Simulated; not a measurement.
# In2Si2O7: the cost of one run

Program: an electronic-structure code. Level of theory: DFT, levels as named, plane waves, PAW. These are calculated values, not measurements.

### Step 1. The system as given

The structure is monoclinic, space group C2/m (No. 12). Conventional cell: a = 6.626 Å, b = 8.604 Å, c = 4.707 Å, α = 90.00°, β = 102.94°, γ = 90.00°. Around In (site symmetry 2) lie 6 O at 2.11 to 2.25 Å. Around Si (site symmetry m) lie 4 O at 1.61 to 1.64 Å. Around O (site symmetry 2/m) lie 2 Si at 1.61 Å. O (site symmetry m) is surrounded by 1 Si at 1.62 Å and 2 In at 2.14 Å. Around O (site symmetry 1) lie 1 Si at 1.64 Å and 2 In at 2.11 to 2.25 Å.

As a file:

```
In Si O
1.0
     3.31300   -4.30200    0.00000
     3.31300    4.30200    0.00000
    -1.05404    0.00000    4.58747
In Si O
2 2 7
Direct
  0.69229 0.30771 0.00000
  0.30771 0.69229 0.00000
  0.22030 0.22030 0.41010
  0.77970 0.77970 0.58990
  0.00000 0.00000 0.50000
  0.39020 0.39020 0.71770
  0.60980 0.60980 0.28230
  0.07840 0.39120 0.21830
  0.60880 0.92160 0.78170
  0.92160 0.60880 0.78170
  0.39120 0.07840 0.21830
```

### Step 2. Relaxation with PBE

File input.yaml:

```yaml
crystal:
  lattice:
    - [3.313, -4.302, 0.0]
    - [3.313, 4.302, 0.0]
    - [-1.05404121, 0.0, 4.5874662]
  atoms:
    - { symbol: In, position: [0.69229, 0.30771, 0.0] }
    - { symbol: In, position: [0.30771, 0.69229, 0.0] }
    - { symbol: Si, position: [0.2203, 0.2203, 0.4101] }
    - { symbol: Si, position: [0.7797, 0.7797, 0.5899] }
    - { symbol: O, position: [0.0, 0.0, 0.5] }
    - { symbol: O, position: [0.3902, 0.3902, 0.7177] }
    - { symbol: O, position: [0.6098, 0.6098, 0.2823] }
    - { symbol: O, position: [0.0784, 0.3912, 0.2183] }
    - { symbol: O, position: [0.6088, 0.9216, 0.7817] }
    - { symbol: O, position: [0.9216, 0.6088, 0.7817] }
    - { symbol: O, position: [0.3912, 0.0784, 0.2183] }
  symmetry: { tolerance: 0.0003 }
hamiltonian:
  xc: pbe
  pseudopotentials: { kind: paw, paw: { folder: soft_1 } }
basis:
  ecutwfc: 420
magnetization:
  spin_polarized: false
scf:
  occupations: { method: fermi_dirac, width: 0.02 }
kpoints:
  mp_grid: { grid: [4, 4, 4], shift: [0, 0, 0] }
output:
  forces: true
  stress: true
  eigenvalues: true
relax:
  max_steps: 60
  cell: {}
```

Run with:

```
dft run input.yaml --threads 4 --pin off --max-ram 10240MiB --backend cpu --events-out ev --progress --plain --runs-dir out
```

**Question.** How long does this run take on 4 threads of Intel Xeon Platinum 8375C at 2.90GHz (Ice Lake), shared host, and how much memory does it need?

About 23 s, with a peak of 0.62 GiB.
